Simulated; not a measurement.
Input and command of a calculation (plane waves; scalar-relativistic PAW potentials unless the input names others):

```yaml
crystal:
  lattice:
    - [2.7681547968, -2.7682187501, -0.0205945387]
    - [2.7681547968, 2.7682187501, -0.0205945387]
    - [-2.7297657556, 0.0, 5.1342300075]
  atoms:
    - { symbol: Ti, position: [0.1249983268, 0.8750016732, 0.25] }
    - { symbol: Ti, position: [0.8750016732, 0.1249983268, 0.75] }
    - { symbol: O, position: [0.3253453349, 0.0753558149, 0.6507088736] }
    - { symbol: O, position: [0.6746546651, 0.9246441851, 0.3492911264] }
    - { symbol: O, position: [0.9246441851, 0.6746546651, 0.8492911264] }
    - { symbol: O, position: [0.0753558149, 0.3253453349, 0.1507088736] }
basis:
  ecutwfc: 420
kpoints:
  mp_grid: { grid: [6, 6, 6] }
hamiltonian:
  xc: pbe
  hubbard: { sites: [{ species: Ti, l: d, u_eff: 4.0 }] }
scf:
  occupations: { method: fixed }
  max_iter: 50
output:
  forces: true
  eigenvalues: true
  stress: true
```

```bash
dft run input.yaml --threads 1 --pin off --max-ram 2560MiB --backend cpu --events-out ev --progress --plain --runs-dir out
```

Abridged log:
```
Warning: 8 symmetry operations that the atoms keep within the bar at which the run's group was sought (crystal.symmetry.tolerance 1.0e-5, or twice it) were not taken beside the 4 unitary ones that the detection took (of a slab, those that keep its plane). ...
Basis set: ecut = 420 eV, 1573 PW (Γ), exchange–correlation on 54×54×80 points (8 copies of the dense FFT grid, shifted against one another)
Bands: 30, of which v1, the nominal top of the filled ones, is band 24 counted from 1 (23 counted from 0)
Symmetry: 4 space group operations
k-points: 68 of 216
SCF iter   1: F=—  HF=-7271.150794 eV  |F-HF|=—  |Δ(HF+E_count)|=         —  Δρ=8.01e-2  dr2=5.82e0  ethr=3.10e-3  ⟨swp⟩=3.1  Hψ=7484  notcnv=0  defer=137
SCF iter   2: F=—  HF=-7270.610943 eV  |F-HF|=—  |Δ(HF+E_count)|=   5.40e-1  Δρ=5.57e-2  dr2=1.73e0  ethr=3.10e-3  ⟨swp⟩=2.0  Hψ=3962  notcnv=0  defer=171
SCF iter   3: F=—  HF=-7270.463771 eV  |F-HF|=—  |Δ(HF+E_count)|=   1.47e-1  Δρ=2.35e-2  dr2=4.21e-1  ethr=3.10e-3  ⟨swp⟩=2.1  Hψ=3028  notcnv=0  defer=121
SCF iter   4: F=—  HF=-7270.508778 eV  |F-HF|=—  |Δ(HF+E_count)|=   4.50e-2  Δρ=6.01e-3  dr2=4.66e-2  ethr=8.78e-4  ⟨swp⟩=2.1  Hψ=2897  notcnv=0  defer=143
SCF iter   5: F=—  HF=-7270.514367 eV  |F-HF|=—  |Δ(HF+E_count)|=   5.59e-3  Δρ=2.50e-3  dr2=8.80e-3  ethr=9.71e-5  ⟨swp⟩=2.2  Hψ=2870  notcnv=0  defer=272
SCF iter   6: F=—  HF=-7270.519582 eV  |F-HF|=—  |Δ(HF+E_count)|=   5.21e-3  Δρ=1.37e-3  dr2=1.56e-3  ethr=1.83e-5  ⟨swp⟩=2.0  Hψ=2905  notcnv=0  defer=272
SCF iter   7: F=—  HF=-7270.519658 eV  |F-HF|=—  |Δ(HF+E_count)|=   7.58e-5  Δρ=2.42e-4  dr2=4.50e-5  ethr=3.26e-6  ⟨swp⟩=2.0  Hψ=2854  notcnv=0  defer=272
SCF iter   8: F=—  HF=-7270.519700 eV  |F-HF|=—  |Δ(HF+E_count)|=   4.23e-5  Δρ=4.50e-5  dr2=1.63e-6  ethr=9.38e-8  ⟨swp⟩=2.0  Hψ=3463  notcnv=0  defer=248
SCF iter   9: F=—  HF=-7270.519703 eV  |F-HF|=—  |Δ(HF+E_count)|=   2.37e-6  Δρ=1.34e-5  dr2=1.43e-7  ethr=3.39e-9  ⟨swp⟩=2.0  Hψ=2794  notcnv=0  defer=167
SCF iter  10: F=-7270.519703 eV  HF=-7270.519703 eV  |F-HF|=1.04e-8  |Δ(HF+E_count)|=   1.13e-7  Δρ=2.75e-6  dr2=6.64e-9  ethr=2.08e-10  ⟨swp⟩=9.8  Hψ=8682  notcnv=0
SCF 1 converged in 10 iterations: F = -7270.519703 eV  dr2 = 6.64e-9
SCF converged after 10 iterations
Free energy (F): -7270.519703 eV
Harris-Foulkes:  -7270.519703 eV  (|F-HF|=1.04e-8)
Internal energy: -7270.519703 eV  (E = F + TS)
E sigma→0 (E₀):  -7270.519703 eV
Fermi energy:    5.843562 eV
--- Forces (eV/Å), atoms counted from 1 ---
  atom   1  Ti     0.00000000     0.00015536     0.00000000
  atom   2  Ti     0.00000000    -0.00015536     0.00000000
  atom   3  O      0.00012937     0.00005305     0.00051126
  atom   4  O     -0.00012937    -0.00005305    -0.00051126
  atom   5  O     -0.00012937     0.00005305    -0.00051126
  atom   6  O      0.00012937    -0.00005305     0.00051126
--- Stress (GPa, compression-positive) ---
      -13.939531       0.000000      -0.003110
        0.000000     -13.938987       0.000000
       -0.003110       0.000000     -13.918741
  P = ⅓ Tr σ = -13.9324 GPa (-139.324 kbar)
Occupation matrices written to <dir>
```

One setting here is unusual or wrong in general: fixed occupations typed without regard to the gap (scf.occupations: {"method": "gaussian", "width": 0.02} → {"method": "fixed"}). For this cell it did little harm to the result: the run converged in 10 SCF iterations with an energy at zero smearing within 0.01 meV/atom of the reference's, pressure -13.93 GPa, largest force 0.001 eV/Å, gap on the mesh 2.52 eV. A reference run on usual settings, whose relaxation ended at this geometry, converged, and the end of its own relaxation has pressure -13.93 GPa, largest force 0.001 eV/Å, gap on the mesh 2.52 eV (its cell was held, or driven to that pressure on purpose).

The run took 6.5 s on 1 thread of Intel(R) Xeon(R) 6975P-C (Granite Rapids), on a shared host, peak memory 0.56 GiB.